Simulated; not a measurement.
Runs of the program on AlPt. Symmetry: Pm-3m, No. 221, cubic system. Conventional cell: a = 3.092 Å, b = 3.092 Å, c = 3.092 Å, α = 90.00°, β = 90.00°, γ = 90.00°. Around Pt (site symmetry m-3m) lie 8 Al at 2.68 Å. Al (site symmetry m-3m) has 8 Pt at 2.68 Å as nearest neighbours. Measurements of this composition are mostly on another form, of space group No. 198.

```csv
task,level,cutoff (eV),pressure (GPa),V0 of scaled cells (Å³/atom),B0 (GPa)
band structure,LDA,230,(c),-,-
band structure,PBEsol,229,(a),-,-
equation of state,LDA,-,-,14.03,(b)
equation of state,PBEsol,-,-,14.33,202
equation of state,r2SCAN,-,-,14.42,204
```

Alike in all rows: potentials or basis all-electron LAPW, scalar-relativistic; no spin polarisation; cell as given; k mesh 9 × 9 × 9; smearing fermi-dirac 0.05 eV; basis error allowed 0.001 eV/atom.

Question: Fill in the values left out.

Answer: (a) -5.7; (b) 213; (c) -9.8.

Timing: 5 timed runs behind this (inputs of 2 atoms) took 9.2 to 71 s of wall time each (median 58 s), on one thread of AMD EPYC 7R43 (Zen 3) or Intel Xeon Platinum 8488C (Sapphire Rapids). The hosts were shared with other jobs. The program was a development build.
